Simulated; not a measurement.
Here is a calculation.

The input input.yaml:

```yaml
crystal:
  lattice:
    - [3.677, 0.0, 0.0]
    - [0.0, 3.897, 0.0]
    - [0.0, 0.0, 6.217]
  atoms:
    - { symbol: Ta, position: [0.0, 0.0, 0.0] }
    - { symbol: Ta, position: [0.5, 0.0, 0.5] }
    - { symbol: O, position: [0.0, 0.5, 0.0] }
    - { symbol: O, position: [0.5, 0.0, 0.0] }
    - { symbol: O, position: [0.5, 0.5, 0.5] }
    - { symbol: O, position: [0.0, 0.0, 0.681] }
    - { symbol: O, position: [0.0, 0.0, 0.319] }
hamiltonian:
  xc: pbe
  pseudopotentials: { kind: paw }
kpoints:
  mp_grid: { grid: [5, 5, 4] }
scf:
  occupations: { method: fermi_dirac, width: 0.05 }
output:
  forces: true
  stress: true
  eigenvalues: true
relax:
  f_tol: 0.01
  max_steps: 40
```

Potentials or basis: built-in PAW.

The run is started by

```console
$ dft run input.yaml --threads 4 --pin off --max-ram 11264MiB --backend cpu --events-out ev --progress --plain --runs-dir out
```

Problem. Estimate the band gap on the k mesh.

Solution. 0.57 eV, indirect (least direct gap 0.71 eV).

Problem. What does it give for the energy gained by relaxing?

Solution. 2.3 meV/atom.

Final structure:
```yaml
crystal:
  lattice:
    - [3.67700, 0.00000, 0.00000]
    - [0.00000, 3.89700, 0.00000]
    - [0.00000, 0.00000, 6.21700]
  atoms:
    - { symbol: Ta, position: [0.00000, 0.00000, 0.00000] }
    - { symbol: Ta, position: [0.50000, 0.00000, 0.50000] }
    - { symbol: O, position: [0.00000, 0.50000, 0.00000] }
    - { symbol: O, position: [0.50000, 0.00000, 0.00000] }
    - { symbol: O, position: [0.50000, 0.50000, 0.50000] }
    - { symbol: O, position: [0.00000, 0.00000, 0.67798] }
    - { symbol: O, position: [0.00000, 0.00000, 0.32202] }
```

Caveat: odd divisions of the mesh miss points on the zone boundary, where band edges often lie, so the gap on the mesh can be too wide; spin-orbit coupling is left out, which moves the levels of the heavy elements. A k mesh can miss the band edges.

Run time: a run of the PBE relaxation behind this (7 atoms in its input) took 5 s on 4 threads of Arm Neoverse V1, with a peak memory of 0.43 GiB. The host was shared, so the time is rough. The program was a development build.
